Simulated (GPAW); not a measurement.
Here is a GPAW 26.7.0 calculation.

The input run.py:

```python
from ase import Atoms
from ase.dft.bandgap import bandgap
from ase.io import write
from ase.units import GPa
from gpaw import GPAW, PW, setup_paths

setup_paths.insert(0, '.')

atoms = Atoms(['Te', 'Te', 'Pd', 'Pd'],
              cell=[[4.1521, 0.0, 0.0],
                    [-2.07605, 3.5958240791, 0.0],
                    [0.0, 0.0, 5.6719]],
              scaled_positions=[[0.6666666667, 0.3333333333, 0.75],
                                [0.3333333333, 0.6666666667, 0.25],
                                [0.0, 0.0, 0.5],
                                [0.0, 0.0, 0.0]],
              pbc=True)

calc = GPAW(mode=PW(600),
            xc='PBEsol',
            kpts={'size': (7, 7, 5), 'gamma': True},
            occupations={'name': 'fermi-dirac', 'width': 0.05},
            nbands=39,
            convergence={'density': 1e-05, 'energy': 1e-05},
            maxiter=150,
            txt='gpaw.txt')
atoms.calc = calc
energy = atoms.get_potential_energy()
forces = atoms.get_forces()
stress = atoms.get_stress()
calc.write('gs.gpw')
write('result.traj', atoms)
print(f'Energy: {energy:.6f} eV')
print('Forces (eV/A):')
print(forces.round(4))
print('Stress (GPa):', (stress / GPa).round(3))
print('Fermi level:', round(calc.get_fermi_level(), 4), 'eV')
print(f'Gap: {bandgap(calc)[0]:.4f} eV, direct: {bandgap(calc, direct=True)[0]:.4f} eV')

path = atoms.cell.bandpath('GMKGALHA,LM,KH', npoints=60, eps=1e-4)
bs_calc = calc.fixed_density(kpts=path, symmetry='off', nbands=58,
                             convergence={'bands': 'CBM+6.0', 'eigenstates': 1e-6}, txt='bands.txt')
bs = bs_calc.band_structure()
bs.write('bs.json')
print(f'Gap on the path: {bandgap(bs_calc)[0]:.4f} eV')
```

Potentials or basis: PAW data sets generated in the run's folder for this functional, pw.

Launch:

```bash
$ gpaw-setup -f PBEsol Pd Te
$ OMP_NUM_THREADS=1 python run.py
```

Q: What does it give for the pressure?

A: -1.1 GPa.

Q: Estimate the band gap along the path.

A: None (metal or under the smearing width).

Levels at the corners of the path, in eV from the Fermi level:
```csv
point,band 18,band 19,band 20,band 21,band 22,band 23,band 24,band 25,band 26,band 27
Γ,-2.20,-1.14,-1.14,-0.30,0.44,1.75,1.75,2.25,3.26,5.16
M,-2.85,-2.37,-2.21,-2.19,-1.60,0.82,2.20,3.87,3.90,4.93
K,-2.27,-2.27,-2.22,-1.18,-1.18,-0.52,-0.52,2.96,5.92,7.24
Γ,-2.20,-1.14,-1.14,-0.30,0.44,1.75,1.75,2.25,3.26,5.16
A,-3.14,-1.90,-1.90,0.81,0.81,0.81,0.81,4.41,4.41,5.86
L,-2.84,-2.66,-2.66,-0.48,-0.48,0.41,0.41,3.32,3.32,6.48
H,-3.02,-2.35,-2.35,-2.00,-2.00,2.05,2.05,5.25,5.25,5.59
A,-3.14,-1.90,-1.90,0.81,0.81,0.81,0.81,4.41,4.41,5.86
L,-2.84,-2.66,-2.66,-0.48,-0.48,0.41,0.41,3.32,3.32,6.48
M,-2.85,-2.37,-2.21,-2.19,-1.60,0.82,2.20,3.87,3.90,4.93
K,-2.27,-2.27,-2.22,-1.18,-1.18,-0.52,-0.52,2.96,5.92,7.24
H,-3.02,-2.35,-2.35,-2.00,-2.00,2.05,2.05,5.25,5.25,5.59
```

Caveat: spin-orbit coupling is left out, which moves the levels of the heavy elements.

The PBEsol band structure behind this (4 atoms in its input) took 3.7 min (wall time) on one thread of Intel Xeon Platinum 8259CL (Skylake/Cascade Lake). The host was shared with other jobs, which can slow a run.
